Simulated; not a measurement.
## YAl$_{3}$: ideal shear of a crystal plane

The calculation used DFT PBEsol, scalar-relativistic, plane waves, PAW. Cutoff 420 eV, Γ-centred 11×11×4 k-points, Gaussian smearing of 0.15 eV. No spin polarisation. Energies are free energies at this smearing, counted from the undisturbed cell; pressure is positive in compression.

Zero of the scan (relaxed at this level; it needn't be the usual structure):

```
CELL_PARAMETERS angstrom
0.00000 -4.21952 0.00000
0.00000 0.00000 -4.21952
12.65857 0.00000 0.00000
ATOMIC_POSITIONS crystal
Y 0.00000 0.00000 0.24998
Y 0.00000 0.00000 0.58332
Y 0.00000 0.00000 0.91665
Al 0.50000 0.50000 0.91665
Al 0.50000 0.50000 0.24998
Al 0.50000 0.50000 0.58332
Al 0.50000 0.00000 0.08332
Al 0.50000 0.00000 0.41665
Al 0.50000 0.00000 0.74998
Al 0.00000 0.50000 0.08332
Al 0.00000 0.50000 0.41665
Al 0.00000 0.50000 0.74998
```

The cut lies on the cell's a–b face, a (1 0 0) plane (indices in the standard cell, whose axes needn't be the Cartesian ones shown) of area 17.80 Å², between layers 2.11 Å apart. Vector c is tilted by f times 1·a + 0·b (length 4.220 Å) with the atoms' Cartesian places fixed: one unrelaxed fault a cell. The traction is dγ/du, the slope of γ against the slip u in Å. Some rows repeat others by symmetry and weren't run.

| f | γ (mJ/m²) | traction (GPa) |
| --- | --- | --- |
| 0.0000 | 0 | 0.0 |
| 0.1000 | 298 | 14.4 |
| 0.2000 | 1237 | 29.8 |
| 0.3000 | 2721 | 38.3 |
| 0.4000 | 4199 | 28.0 |
| 0.5000 | 4825 | 0.0 |
| 0.6000 | 4199 | -28.0 |
| 0.7000 | 2721 | -38.3 |
| 0.8000 | 1237 | -29.8 |
| 0.9000 | 298 | -14.4 |

Q: Read off the first barrier and the stress needed to climb it, and compare with Frenkel's sinusoid.

A: The first sampled maximum lies at f = 0.500, a slip of 2.11 Å, with γ ≈ 4825 mJ/m², which stands in for the unstable fault energy γ_us, and the steepest sampled slope before it is 38.3 GPa. A sinusoid γ = γ_us sin²(πu/λ) with its maximum there has λ = 4.22 Å and a largest slope πγ_us/λ = 35.9 GPa (1 mJ/m² per Å = 0.01 GPa).

Q: Is there a metastable fault on this line?

A: Apart from points where γ returns to about zero, no local minimum shows among the samples, so at this sampling the line offers no fault for a dislocation to split on; a fault can still lie off the line.

The cut is rigid; relaxing the faces lowers these energies and usually the stresses.

In a metal these slopes depend on the k mesh and the smearing.

Cost: 6 runs of about 11 core-minutes in all, on AMD EPYC 7R43 (Zen 3) (shared hosts).